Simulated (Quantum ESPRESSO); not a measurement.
# CeSb in Quantum ESPRESSO: convergence with smearing width

Crystal: CeSb.

```
Ce Sb
1.0
     0.00000    3.19950    3.19950
     3.19950    0.00000    3.19950
     3.19950    3.19950    0.00000
Ce Sb
1 1
Direct
  0.00000 0.00000 0.00000
  0.50000 0.50000 0.50000
```

* Program: Quantum ESPRESSO 7.5
* Task: single point
* Functional: LDA
* Potentials or basis: JTH 2.0 LDA
* Cutoff: 680 eV
* Density cutoff: 4082 eV
* k mesh: 7 × 7 × 7
* Occupations: methfessel-paxton, width 0.5 eV
* Spin: collinear spin, ferromagnetic start
* Starting moments: [1.0, 0.0] μB

These are the settings of the first run; the series varies smearing width, with any setting tied to it.

Hardware: 1 thread of Intel(R) Xeon(R) Platinum 8488C (Sapphire Rapids) (shared host).

```csv
smearing width,"energy less the tightest run, at zero smearing (meV/atom)",pressure (GPa),absolute moment (μB),SCF cycles,CPU time (s),peak memory (GiB)
0.5 eV,-5.41,-3.87,1.15,13,73,0.45
0.3 eV,5.56,-4.31,0.98,12,68,0.45
0.2 eV,6.80,-4.59,0.92,13,72,0.46
0.136 eV,4.39,-4.79,0.90,19,97,0.45
0.1 eV,1.16,-4.82,0.89,15,78,0.46
0.05 eV,-0.19,-4.73,0.92,14,76,0.45
0.025 eV,-0.01,-4.71,0.92,17,86,0.45
0.01 eV,0.00,-4.70,0.92,14,76,0.45
```

Against the tightest run, the energy stays within 1 meV/atom from 0.05 eV on; the pressure stays within 0.1 GPa from 0.05 eV on; the absolute moment stays within 0.02 μB from 0.05 eV on. Narrower smearing needs a denser k mesh, so at a fixed mesh the narrowest width isn't the most accurate. The tightest run that finished is the yardstick and may itself not be fully converged.

Caveat, for the tightest run too: the magnetic or orbital state may not be the lowest. The state reached can hang on the start; a lower one may exist.
